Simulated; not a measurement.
CuO under changes of volume

One of the cells (10.163 Å³/atom); the others are scaled copies at fixed shape and fractional positions:

```xyz
4
Lattice="2.3446 -1.7134 0.0000 2.3446 1.7134 0.0000 -0.8605 0.0000 5.0594" Properties=species:S:1:pos:R:3 pbc="T T T"
Cu    1.1723    0.8457    0.0000
Cu    0.7420   -0.8457    2.5297
O     2.0724   -0.2841    1.2836
O     1.6421    0.2841    3.8133
```

```yaml
Program: an electronic-structure code
Functional: r2SCAN
Potentials_or_basis: built-in PAW
Cutoff: "500 eV (not typed: the program's choice for these potentials)"
k_mesh: 10 × 10 × 5
Occupations: fermi-dirac, width 0.05 eV
Spin: no spin polarisation
```

```tsv
volume (Å³/atom)	energy over the lowest point (meV/atom)	pressure (GPa)	largest force (eV/Å)
9.553	17.99	11.5	0.935
9.756	6.47	6.8	0.864
9.959	?	?	?
10.163	0.00	-1.3	0.735
10.366	3.90	-4.7	0.721
10.569	11.87	-7.8	0.715
10.772	23.50	-10.5	0.715
```

What does the run at 9.959 Å³/atom give?

Energy over the lowest point 0.67 meV/atom; pressure 2.5 GPa; largest force 0.797 eV/Å.

Worked out: A Birch-Murnaghan fit of order 3 (a polynomial in V^(-2/3)) to the other rows has its minimum at 10.09 Å³/atom with B0 = V·E''(V) = 186 GPa and B' = 4.6 at fixed shape and positions, which overstates the stiffness. It gives 0.68 meV/atom at 9.959 Å³/atom, against the run's 0.67, and -dE/dV = 2.5 GPa, against 2.5.

Energies are extrapolated to zero smearing.

Caveats: the run has no spin polarisation; the PAW data sets come from PBE, with cores solved anew for the run's functional, which leaves a small shift of forces and pressure.

Time and hardware: 7 timed runs behind this (r2SCAN single point; inputs of 4 atoms) needed 16 to 26 s of wall time each (median 20 s), on 2 threads of Arm Neoverse V1. Launch command: `dft run input.yaml --threads 2 --pin off --max-ram 5632MiB --backend cpu --events-out ev --progress --plain --runs-dir out`. The hosts were shared with other jobs. The program was a development build.
